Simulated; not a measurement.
## HfN: the effect of functional

The system is HfN.

```
Hf N
1.0
     0.00000    2.40471    2.40471
     2.40471    0.00000    2.40471
     2.40471    2.40471    0.00000
Hf N
1 1
Cartesian
  0.0000 0.0000 0.0000
  1.2024 1.2024 1.2024
```

The cell comes from a database or a generator and needn't be the stable form of this composition.

The cell isn't the ideal one: volume scaled by 0.94.

Alike in all runs:

```yaml
Program: an electronic-structure code
Task: single point
Potentials_or_basis: all-electron LAPW, scalar-relativistic
Cutoff: 411 eV (chosen from the basis error)
Basis_error_allowed: 0.001 eV/atom
k_mesh: 9 × 9 × 9
Occupations: fermi-dirac, width 0.05 eV
Spin: no spin polarisation
```

Question: One run gave: pressure 11.4 GPa. Which functional did it use?
A. LDA
B. r2SCAN
C. PBEsol

Answer: B.

```tsv
functional	pressure (GPa)
LDA	2.8
PBEsol	7.7
r2SCAN	11.4
```

Wall-clock times with 2 atoms in the input: LDA single point, 24 s; PBEsol single point, 26 s; r2SCAN single point, 33 s. They ran on one thread of Arm Neoverse V1. The times give a sense of scale, and aren't a controlled comparison. The hosts were shared, and the program was a development build.
